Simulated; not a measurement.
This script for the Python package of the program (0.2.0) starts 3 runs on HgO, space group P3_221. What input does the engine get in each?

`xc_hgo.py`
```python
# -*- coding: utf-8 -*-
"""One structure of HgO under several functionals."""

import csv

import dft

ECUT = 510
MESH = (6, 6, 4)
FILLING = "Fixed"


def main():
    crystal = (
        dft.Lattice.from_parameters(3.747306, 3.747306, 8.899035, alpha=90, beta=90, gamma=120)
        .space_group(154)
        .atom("Hg", (0.765327, 0.765327, 0.0))
        .atom("O", (0.444925, 0.444925, 0.5))
    )

    model = crystal.calculation()
    model = model.pseudopotentials("paw", paw={"folder": "soft_1"})
    model = model.basis(ECUT).kpoints(*MESH)
    model = model.occupations(FILLING)
    model = model.stress()
    model = model.band_table()

    rows = []
    for value in ["blyp", "lda", "pbesol"]:
        data = model.functional(value).run(threads=1).report
        rows.append((value, data["free_energy_ev"] / len(data["lattice"]["sites"]), data["n_iterations"], sum(data["stress_gpa"][i][i] for i in range(3)) / 3, data["gap_by_band_count_ev"], data["n_kpoints"]))

    with open("xc.csv", "w", newline="") as handle:
        writer = csv.writer(handle)
        writer.writerow(["functional", "F/atom (eV)", "iterations", "P (GPa)", "gap by band count (eV)", "k-points"])
        writer.writerows([round(v, 5) if isinstance(v, float) else v for v in row] for row in rows)
    print(open("xc.csv").read())


if __name__ == "__main__":
    main()
```

Run 1:
```yaml
crystal:
  lattice:
    a: 3.747306
    b: 3.747306
    c: 8.899035
    alpha: 90.0
    beta: 90.0
    gamma: 120.0
  space_group: 154
  atoms:
    - { symbol: Hg, position: [0.765327, 0.765327, 0.0] }
    - { symbol: O, position: [0.444925, 0.444925, 0.5] }
basis:
  ecutwfc: 510.0
kpoints:
  mp_grid:
    grid: [6, 6, 4]
hamiltonian:
  xc: blyp
  pseudopotentials:
    kind: paw
    paw:
      folder: soft_1
scf:
  occupations:
    method: fixed
output:
  stress: true
  eigenvalues: true
```

Run 2, against run 1:
```diff
-  xc: blyp
+  xc: lda
```

Run 3, against run 1:
```diff
-  xc: blyp
+  xc: pbesol
```

```console
$ python xc_hgo.py
DeckWarning: soft_1/Hg.paw: the record states the generating functional pbe (its physics header spells it `PBE`), which answers neither for hamiltonian.xc's functional nor for the lda family's — [...]
DeckWarning: soft_1/O.paw: the record states the generating functional pbe (its physics header spells it `PBE`), which answers neither for hamiltonian.xc's functional nor for the lda family's — [...]
functional,F/atom (eV),iterations,P (GPa),gap by band count (eV),k-points
blyp,-7205.29085,8,2.41372,1.31519,24
lda,-7038.6424,8,-9.71836,1.21824,24
pbesol,-7114.4635,8,-6.16329,1.2485,24
```
(Warnings from the package without file and line, shortened, repeats left out.)

From lowest to highest: LDA (-9.7 GPa), PBEsol (-6.2 GPa) and BLYP (2.4 GPa). At a fixed cell a lower pressure usually means a smaller equilibrium volume, so LDA prefers the smallest cell and BLYP the largest. Gaps by band count in the reports: BLYP 1.32 eV, LDA 1.22 eV and PBEsol 1.25 eV (Kohn-Sham values on this mesh, as a rule under measured gaps).

Caveats:
- Spin-orbit coupling, left out here, can change this gap by several tenths of an eV, and inverted bands can meet off the mesh.
- The PAW files read here were made with PBE, not with each functional that runs on them.
- Pressure is positive in compression.
- This cell is a computed structure, which may not be the phase found in nature.
- Gaps and levels are Kohn-Sham values on a finite set of k-points, without spin-orbit coupling.
- Total energies of different functionals can't be compared; pressures, moments and gaps at this one structure can.
- Finished in 41 s on 1 thread of Intel(R) Xeon(R) Processor @ 2.30GHz, on a shared host, peak memory 0.57 GiB.
